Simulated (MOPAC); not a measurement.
Settings test, MOPAC on Mg2Ge

Simulated with MOPAC 23.2.5. This is a test of settings. The cell began as a database structure and was relaxed with r2SCAN in plane waves (unnamed code). All runs are without spin polarisation.

It is cubic, Fm-3m (No. 225); conventional cell a = 6.366 Å, 21.50 Å³ an atom. Mg is surrounded by 4 Ge at 2.76 Å; Ge is surrounded by 8 Mg at 2.76 Å.

The base run uses PM7 on a cluster of 96 atoms.

```
PM7 1SCF GRADIENTS AUX(PRECISION=6) THREADS=1
crystal as a cluster of 2x2x2 conventional cells

Mg 11.140870 1 4.774658 1 4.774658 1
Mg 7.957764 1 1.591553 1 1.591553 1
Ge 6.366211 1 0.000000 1 0.000000 1
Mg 1.591553 1 7.957764 1 4.774658 1
Mg 11.140870 1 4.774658 1 1.591553 1
Ge 9.549317 1 3.183106 1 0.000000 1
Mg 1.591553 1 4.774658 1 7.957764 1
Mg 11.140870 1 1.591553 1 4.774658 1
Ge 9.549317 1 0.000000 1 3.183106 1
Mg 4.774658 1 4.774658 1 4.774658 1
Mg 1.591553 1 1.591553 1 1.591553 1
Ge 0.000000 1 0.000000 1 0.000000 1
Mg 7.957764 1 7.957764 1 4.774658 1
Mg 4.774658 1 4.774658 1 1.591553 1
Ge 3.183106 1 3.183106 1 0.000000 1
Mg 11.140870 1 11.140870 1 4.774658 1
Mg 7.957764 1 7.957764 1 1.591553 1
Ge 6.366211 1 6.366211 1 0.000000 1
Mg 1.591553 1 1.591553 1 4.774658 1
Mg 11.140870 1 11.140870 1 1.591553 1
Ge 9.549317 1 9.549317 1 0.000000 1
Mg 7.957764 1 4.774658 1 7.957764 1
Mg 4.774658 1 1.591553 1 4.774658 1
[... 59 lines left out ...]
Mg 4.774658 1 11.140870 1 7.957764 1
Ge 3.183106 1 9.549317 1 6.366211 1
Mg 4.774658 1 7.957764 1 1.591553 1
Mg 1.591553 1 4.774658 1 11.140870 1
Ge 0.000000 1 3.183106 1 9.549317 1
Mg 7.957764 1 11.140870 1 1.591553 1
Mg 4.774658 1 7.957764 1 11.140870 1
Ge 3.183106 1 6.366211 1 9.549317 1
Mg 11.140870 1 1.591553 1 1.591553 1
Mg 7.957764 1 11.140870 1 11.140870 1
Ge 6.366211 1 9.549317 1 9.549317 1
Mg 4.774658 1 1.591553 1 1.591553 1
Mg 1.591553 1 11.140870 1 11.140870 1
Ge 0.000000 1 9.549317 1 9.549317 1
Tv 12.732423 1 0.000000 1 0.000000 1
Tv 0.000000 1 12.732423 1 0.000000 1
Tv 0.000000 1 0.000000 1 12.732423 1
```

Command: `mopac run.mop`. It took 5.9 s on 1 thread of Arm Neoverse V1, on a shared host, peak memory 0.032 GiB.

It converged with a gap of 5.52 eV. MOPAC's gap is a Hartree-Fock orbital gap, usually far wider than a measured one, and its energy is the heat of formation.

Each further run moved one setting: method (Hamiltonian); CUTOFP (reach of the lattice sums in Å); CHARGE (charge of the cell); cluster (size of the cluster in conventional cells). Changes are from the base run, which isn't itself converged in every setting; energies of another Hamiltonian, functional, basis or charge aren't compared.

```tsv
setting	how it ended	gap change (eV)	energy change (meV/atom)	time (s)
method = AM1	converged	1.38	–	5.3
method = PM6-ORG	refused	–	–	0.05
method = PM3	converged	-1.04	–	5.4
CUTOFP = 10	converged	0.00	-9.1	4.3
CHARGE = 2 (poor on purpose)	refused	–	–	0.05
cluster = 1x1x1 (poor on purpose)	refused	–	–	0.05
```

With method = PM6-ORG nothing was computed: the Hamiltonian has no parameters for an element here. With CHARGE = 2 nothing was computed: the program refuses a charged unit cell. With cluster = 1x1x1 nothing was computed: the program refuses so small a cluster.

The end of the log, shortened, for method = PM6-ORG:

```
    T2 =     0.0000000     12.7324230      0.0000000
    T3 =     0.0000000      0.0000000     12.7324230
          CARTESIAN COORDINATES
    NO.       ATOM           X           Y           Z
          DATA ARE NOT AVAILABLE FOR ELEMENT NO. 32
          Parameters for some elements are missing
           Empirical Formula: Mg64 Ge32  =    96 atoms
 *     Error and normal termination messages reported in this calculation     *
 * Parameters for some elements are missing                                   *
 * JOB ENDED NORMALLY                                                         *
 TOTAL JOB TIME:             0.01 SECONDS
 == MOPAC DONE ==
```

